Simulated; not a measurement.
**Magnetic states of FeAs$_{2}$**

```yaml
crystal:
  lattice:
    - [5.30120, 0.00000, 0.00000]
    - [0.00000, 5.98580, 0.00000]
    - [0.00000, 0.00000, 2.88220]
  atoms:
    - { symbol: Fe, position: [0.00000, 0.00000, 0.00000] }
    - { symbol: Fe, position: [0.50000, 0.50000, 0.50000] }
    - { symbol: As, position: [0.17630, 0.36240, 0.00000] }
    - { symbol: As, position: [0.82370, 0.63760, 0.00000] }
    - { symbol: As, position: [0.67630, 0.13760, 0.50000] }
    - { symbol: As, position: [0.32370, 0.86240, 0.50000] }
```

Computed with plane-wave PAW DFT: r2SCAN, 500 eV cutoff, 5×4×8 Γ-centred mesh, fermi-dirac occupations of width 0.050 eV. The atoms are fixed and numbered as listed; spin is collinear, without spin-orbit coupling.

The cycle has several fixed points for this cell. Moments (μB):

| state | Fe1 | Fe2 | other atoms together | size of the net moment a cell |
| --- | --- | --- | --- | --- |
| A | -0.32 | 1.35 | -0.09 | 0.86 |
| B | 0.00 | 0.00 | 0.00 | 0.00 |
| C | 1.45 | -1.45 | 0.00 | 0.00 |

Site moments are taken in small spheres that don't touch (radius about 0.4 of the atom's shortest bond), so those of the magnetic atoms read low, and they needn't add up to the net moment. State B was run without spin polarisation.

Q: Which state has the lowest energy at zero smearing, and how far up are the others?

A: State B (without moments) is lowest; A (antiparallel, not compensated) lies 12.0 meV above it, C (antiparallel, compensated) lies 15.3 meV above it, all counted an atom of the cell.

Q: Which states have a gap on the mesh, and what pressure does each exert on this cell?

A: A: no gap, -0.5 GPa; B: gap 0.56 eV, -2.8 GPa; C: no gap, 2.0 GPa (positive in compression).

The cell is that of a Crystallography Open Database entry, unchanged.

Caveats: atoms and cell are not relaxed, and each state would relax in its own way; the k mesh is coarse, so differences of a few meV are uncertain where a state is a metal; one start a pattern, so a lower state of the same pattern may exist; some starts left their typed order on the way.
